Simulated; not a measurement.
**MnGa: computed properties**

Method: DFT PBEsol, scalar-relativistic, plane waves, PAW.

Cutoff 420 eV; k points 18×18×10 on the computed 2-atom cell (Γ-centred); Gaussian smearing, width 0.10 eV; collinear spin from starting moments 1.89 0 μB.

The structure is relaxed at this level of theory with its symmetry kept. Whether it is the stable form of this composition wasn't checked.

The structure is hexagonal, space group P-6m2 (No. 187). The conventional cell has a = 2.689 Å, b = 2.689 Å, c = 4.029 Å, α = 90.00°, β = 90.00°, γ = 120.00°. Mn (site symmetry -6m2) is surrounded by 6 Ga at 2.54 Å and 6 Mn at 2.69 Å. Around Ga (site symmetry -6m2) lie 6 Mn at 2.54 Å and 6 Ga at 2.69 Å.

```
Volume per atom                                                   : 12.61 Å³
Formation energy from the elements' standard states (uncorrected) : -0.018 eV/atom
Kohn–Sham band gap                                                : none (metal)
Density of states at the Fermi level                              : 1.15 states/eV per cell
Löwdin character within 0.5 eV of the Fermi level                 : Mn 3d 88 %, Ga 4p 8 %
Bulk modulus                                                      : 147 GPa
Its pressure derivative                                           : 6.0
Bader charges (e)                                                 : Mn (1 in the cell) 0.07, Ga (1 in the cell) -0.07
Total moment                                                      : 1.67 μB per cell
Site moments (μB; atoms counted from 1 over the whole cell)       : Mn (atom 1) 1.72, Ga (atom 2) -0.06
```

Only this magnetic start was tried.

Run times: 8 of the runs behind this (inputs of 2 to 29 atoms) took 4.8 s to 2.3 min of wall time each (median 74 s), on 1 to 8 threads of Arm Neoverse V2 (where recorded). Of these: PBEsol fixed-volume relaxation (4 runs), 68 to 98 s each on one thread; PBEsol cell relaxation, 2.3 min on one thread. The times give a sense of scale, and aren't a controlled comparison. Some hosts were shared, so the times are rough. The program was a development build.
